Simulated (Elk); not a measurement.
**Ta: equation of state with PBEsol**

Ta:

```
Ta
1.0
     2.90037    0.00000    0.00000
    -1.45019    2.51180    0.00000
     0.00000    0.00000    5.16627
Ta
2
Cartesian
  0.0000 1.6745 1.2916
  1.4502 0.8373 3.8747
```

This isn't the form of Ta at room conditions, which is bcc.

- Program: Elk 11.2.3 (patched build)
- Task: equation of state
- Functional: PBEsol
- Potentials or basis: APW+lo converged
- rgkmax: 10
- k mesh: 11 × 11 × 5
- Occupations: fermi-dirac, width 0.05 eV
- Spin: no spin polarisation
- Muffin-tin radii: Ta 2.57 bohr
- gmaxvr: 20
- lmaxapw: 10
- lmaxo: 10
- nrmtscf: 1.5
- nxlo: 2
- lorbcnd: yes
- nempty: 8
- epspot: 1e-06
- epsengy: 1e-05
- maxscl: 120
- tforce: yes

```yaml
Equilibrium_volume: 18.09 Å³/atom
Bulk_modulus_at_fixed_shape_and_positions: 202 GPa
Pressure_derivative_of_the_bulk_modulus: 3.9
```

Energy against volume, from the lowest point:
```tsv
volume (Å³/atom)	energy (meV/atom)
17.689	5.94
18.066	0.00
18.442	4.13
18.819	17.17
19.195	38.34
19.571	66.87
19.948	102.02
```

All runs of the series together: 12 min on 2 threads of Intel(R) Xeon(R) Platinum 8259CL CPU @ 2.50GHz (Skylake/Cascade Lake), with other jobs on the host.

Caveat: the cell was scaled at fixed shape and fractional positions, which overstates the stiffness of a crystal with free parameters, most of all of layers and chains. Spin-orbit coupling is left out, which matters for the levels of Ta.
